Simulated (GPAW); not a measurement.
The system is TaRu.

```
Ta Ru
1.0
     1.65412   -2.34161    0.00000
     1.65412    2.34161    0.00000
     0.00000    0.00000    4.16242
Ta Ru
1 1
Direct
  0.50000 0.50000 0.50000
  0.00000 0.00000 0.00000
```

The cell comes from a database or a generator and needn't be the stable form of this composition.

Base run:

- Program: GPAW 26.7.0
- Functional: SCAN
- Potentials or basis: GPAW PAW data sets (gpaw-data 1.2.1)
- Cutoff: 600 eV
- Basis: pw
- k mesh: 10 × 10 × 7
- Occupations: fermi-dirac, width 0.05 eV
- Spin: no spin polarisation

Its results: band gap on the k mesh none (metal or under the smearing width); pressure -8.6 GPa.

The run is repeated on the same cell with these changes: functional from SCAN to PBE. What comes out?

Band gap on the k mesh none (metal or under the smearing width); pressure -0.6 GPa.

Caveats: the PAW data sets were made with another functional, which shifts forces and pressure a little (some runs).

Wall-clock times with 2 atoms in the input: PBE single point, 39 s; SCAN single point, 2.4 min. They ran on one thread of Intel Xeon 6975P-C (Granite Rapids). Each time covers all that its run computed. The hosts were shared with other jobs, which can slow a run.
